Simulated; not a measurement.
Runs of the program on CrTe2. Symmetry: P-3m1, No. 164, trigonal system. Conventional cell: a = 3.863 Å, b = 3.863 Å, c = 6.200 Å, α = 90.00°, β = 90.00°, γ = 120.00°. Around Te (site symmetry 3m) lie 3 Cr at 2.71 Å. Cr (site symmetry -3m) has 6 Te at 2.71 Å as nearest neighbours. The cell is a database's computed one.

| task | level | k mesh | smearing | atoms under strain | gap on the mesh (eV) | pressure (GPa) | moment (μB) | largest force (eV/Å) |
| --- | --- | --- | --- | --- | --- | --- | --- | --- |
| single point | PBE | 8 × 8 × 5 | gaussian 0.018 eV | - | none | -0.5 | 2.56 | 0.06 |
| single point | PBE | 8 × 8 × 5 | gaussian 0.02 eV | - | none | -0.5 | 2.56 | 0.06 |
| single point | PBE | 8 × 8 × 5 | gaussian 0.016 eV | - | none | -0.5 | 2.56 | 0.06 |
| phonons | PBEsol | 6 × 6 × 4 | fermi-dirac 0.05 eV | - | none | - | 2.45 | - |
| elastic constants | PBEsol | 6 × 6 × 4 | fermi-dirac 0.05 eV | relaxed | none | (a) | 2.46 | - |

Alike in all rows: potentials or basis built-in PAW; spin collinear, ferromagnetic start; cell as given; cutoff (eV) 420.

Task: Estimate the missing entries.

Result: (a) -3.0.

Caveats: this functional lacks dispersion, which binds the layers, so the pressure and a relaxed spacing across them are unreliable; a cell with one magnetic atom can't hold antiferromagnetic order, which such compounds often take; the PAW data sets come from PBE, with cores solved anew for the run's functional, which leaves a small shift of forces and pressure (some runs); the cell is more than 3 GPa from zero pressure, which shifts response properties (some runs); elastic constants of metals need much finer meshes, so these are rough (some runs).

A k mesh can miss the band edges, and the runs leave out spin-orbit coupling on Te.

A gap of «none» marks a metal or a gap under the smearing width.

Wall times: PBE single point (3 runs, 3 atoms), 5 to 6 s each on 2 threads of Intel Xeon Platinum 8488C (Sapphire Rapids); PBEsol phonon run, 60 s on 2 threads of Intel Xeon Platinum 8259CL (Skylake/Cascade Lake); PBEsol elastic-constant run (3 atoms), 2.6 min on 2 threads of Intel Xeon Platinum 8259CL (Skylake/Cascade Lake). Launch command: `dft run input.yaml --threads 2 --pin off --max-ram 5632MiB --backend cpu --events-out ev --progress --plain --runs-dir out`. This isn't a like-for-like benchmark. The hosts were shared, and the program was a development build.
